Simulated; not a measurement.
## NaGdSe2 (R-3m): majority and minority states

Geometry: a structure from the Materials Project; nothing is relaxed.

Settings: PBE, 6×6×6 k mesh, Fermi–Dirac smearing of 0.02 eV. LAPW is all-electron LAPW. Site moments are integrated in spheres about the atoms.

The input and its command:

```yaml
crystal:
  lattice:
    - [2.0853537864, 1.20397957, 6.9123453563]
    - [-2.0853537864, 1.20397957, 6.9123453563]
    - [0.0, -2.4079591399, 6.9123453563]
  atoms:
    - { symbol: Na, position: [0.5, 0.5, 0.5] }
    - { symbol: Gd, position: [0.0, 0.0, 0.0], spin: 6.9 }
    - { symbol: Se, position: [0.74453381, 0.74453381, 0.74453381] }
    - { symbol: Se, position: [0.25546619, 0.25546619, 0.25546619] }
magnetization:
  spin_polarized: true
kpoints:
  mp_grid: { grid: [6, 6, 6] }
scf:
  occupations: { method: fermi_dirac, width: 0.02 }
hamiltonian:
  xc: pbe
  pseudopotentials: { kind: all_electron, lapw: { basis_error: 0.001 } }
output:
  forces: true
  stress: true
  eigenvalues: false
  populations: true
  dos: { projected: true, de: 0.1, e_range: [-8, 5] }
```

Command: `dft run input.yaml --threads 2 --pin off --max-ram 6144MiB --backend cpu --events-out ev --progress --plain --runs-dir out`

Density of states, smoothed by a Gaussian of 0.15 eV:

| E − E_F (eV) | majority (states/eV/cell) | minority (states/eV/cell) |
| --- | --- | --- |
| -7.00 | 0.00 | 0.00 |
| -6.70 | 0.00 | 0.00 |
| -6.40 | 0.00 | 0.00 |
| -6.10 | 0.00 | 0.00 |
| -5.80 | 0.00 | 0.00 |
| -5.50 | 0.00 | 0.00 |
| -5.20 | 0.00 | 0.00 |
| -4.90 | 0.24 | 0.00 |
| -4.60 | 10.34 | 0.00 |
| -4.30 | 12.24 | 0.00 |
| -4.00 | 0.74 | 0.18 |
| -3.70 | 1.50 | 1.18 |
| -3.40 | 1.75 | 1.81 |
| -3.10 | 2.13 | 2.06 |
| -2.80 | 1.50 | 1.55 |
| -2.50 | 2.27 | 2.00 |
| -2.20 | 3.07 | 3.44 |
| -1.90 | 2.28 | 2.93 |
| -1.60 | 2.25 | 2.73 |
| -1.30 | 1.68 | 1.72 |
| -1.00 | 0.90 | 0.41 |
| -0.70 | 0.26 | 0.01 |
| -0.40 | 0.01 | 0.00 |
| -0.10 | 0.00 | 0.00 |
| 0.20 | 0.00 | 0.02 |
| 0.50 | 0.00 | 3.26 |
| 0.80 | 0.00 | 16.15 |
| 1.10 | 0.08 | 3.91 |
| 1.40 | 0.42 | 0.09 |
| 1.70 | 0.98 | 0.15 |
| 2.00 | 1.35 | 0.47 |
| 2.30 | 0.77 | 0.95 |
| 2.60 | 1.08 | 1.23 |
| 2.90 | 1.28 | 0.74 |
| 3.20 | 1.53 | 1.09 |
| 3.50 | 2.20 | 1.30 |
| 3.80 | 1.64 | 1.55 |
| 4.10 | 1.43 | 1.81 |
| 4.40 | 1.62 | 1.87 |

Task: What spin moment does the cell carry?

Result: 7.00 μB. Site moments (μB): Na1 0.00, Gd2 6.96, Se3 0.00, Se4 0.00.

Löwdin populations of d and f shells (filled inner shells left out):

```csv
shell,up,down
Gd2 5d,0.99,0.86
Gd2 4f,7.00,0.13
```

Further occupied bands lie below the window, the nearest with its top at -11.7 eV.

Without U a semilocal functional puts the f levels too near the Fermi level, which can change moments and the order of magnetic states; site and cell moments are spin moments. Spin–orbit coupling is left out although heavy atoms are present. With open f shells a run can end in a state that isn't the lowest. The magnetic state is the one that this cell and start allow. It needn't be the compound's measured order, which may need a larger cell or be absent.

Cost: the run behind this (4 atoms in its input) took 51 s of wall time on 2 threads of Arm Neoverse V1, with a peak memory of 0.77 GiB. The host was shared with other jobs. The program was a development build.
